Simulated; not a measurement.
Crystal: AgPt3.

```
Pt Ag
1.0
     3.90000    0.00000    0.00000
     0.00000    3.90000    0.00000
     0.00000    0.00000    3.90000
Pt Ag
3 1
Direct
  0.50000 0.50000 0.00000
  0.50000 0.00000 0.50000
  0.00000 0.50000 0.50000
  0.00000 0.00000 0.00000
```

```yaml
Program: an electronic-structure code
Task: single point
Functional: PBEsol
Potentials_or_basis: built-in PAW
Cutoff: "420 eV (not typed: the program's choice for these potentials)"
k_mesh: 7 × 7 × 7
Occupations: fermi-dirac, width 0.05 eV
Spin: no spin polarisation
```

On this cell: pressure 7.9 GPa; largest force zero by symmetry; band gap on the k mesh none (metal or under the smearing width).

The same run follows on a disturbed copy (atoms moved at random, drawn with an rms of 0.05 Å):

```
Pt Ag
1.0
     3.90000    0.00000    0.00000
     0.00000    3.90000    0.00000
     0.00000    0.00000    3.90000
Pt Ag
3 1
Direct
  0.49508 0.49779 0.99349
  0.50347 0.99422 0.50772
  0.00295 0.49218 0.50020
  0.99047 0.99869 0.99273
```

**Question.** What changes?

**Answer.** The energy (extrapolated to zero smearing) moves by +10.6 meV/atom; pressure 8.4 GPa; largest force 0.857 eV/Å; band gap on the k mesh none (metal or under the smearing width).

Forces on the atoms (eV/Å):
```
Pt   0.069 -0.063  0.554
Pt  -0.361  0.023 -0.777
Pt  -0.142  0.222 -0.391
Ag   0.434 -0.182  0.614
```

Stress tensor (GPa, compression positive):
```
 8.41  0.03  0.36
 0.03  8.30 -0.14
 0.36 -0.14  8.51
```

Caveats: the PAW data sets come from PBE, with cores solved anew for the run's functional, which leaves a small shift of forces and pressure.

Time and hardware: of two timed runs behind this (PBEsol single point; inputs of 4 atoms), the shorter took 1.8 s of wall time and the longer 19 s, on one thread of Intel Xeon at 2.3 GHz. Launch command: `dft run input.yaml --threads 1 --pin off --max-ram 3584MiB --backend cpu --events-out ev --progress --plain --runs-dir out`. The hosts were shared with other jobs. The program was a development build.
